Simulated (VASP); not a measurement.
Wanted: the native input for a VASP 6.6.1 run.

- Task: single point
- Functional: PBE
- Potentials or basis: VASP PAW PBE potentials, release 64 (Cs_sv, Br)
- Cutoff: 520 eV
- k mesh: 6 × 6 × 6
- Occupations: gaussian, width 0.05 eV
- Spin: no spin polarisation
- Dipole correction: no
- Further INCAR settings: ALGO = Fast; EDIFF = 1e-06; NBANDS = 15

The structure of CsBr lies in POSCAR:

```
CsBr
1.0
    4.8111145290      0.0000000000      0.0000000000
    0.0000000000      4.8111145290      0.0000000000
    0.0000000000      0.0000000000      3.4014579720
Cs Br
1 1
Direct
    0.0000000000      0.0000000000      0.0000000000
    0.5000000000      0.5000000000      0.5000000000
```

The input as run:

INCAR

```
PREC = Accurate ; ENCUT = 520
EDIFF = 1E-6 ; ISMEAR = 0
SIGMA = 0.05 ; LREAL = F
LASPH = T ; NELM = 100
ALGO = Fast ; ISIF = 2
LWAVE = F ; LCHARG = F
GGA = PE ; NBANDS = 15
```

KPOINTS

```
Automatic mesh
0
Gamma
  6 6 6
```

Potentials or basis: VASP PAW PBE potentials, release 64 (Cs_sv, Br).

The run is started by

```bash
$ cat potpaw_PBE.64/Cs_sv/POTCAR potpaw_PBE.64/Br/POTCAR > POTCAR
$ mpirun -np 1 vasp_std > vasp.out
```

Results of the run:

The pressure is 2.1 GPa and the band gap on the k mesh is 2.49 eV, indirect (least direct gap 2.51 eV).

Caveat: spin-orbit coupling is left out, which moves the levels of the heavy elements.

Wall time 65 s on 1 thread of Intel(R) Xeon(R) Platinum 8375C CPU @ 2.90GHz (Ice Lake), on a shared host, peak memory 0.2 GiB.
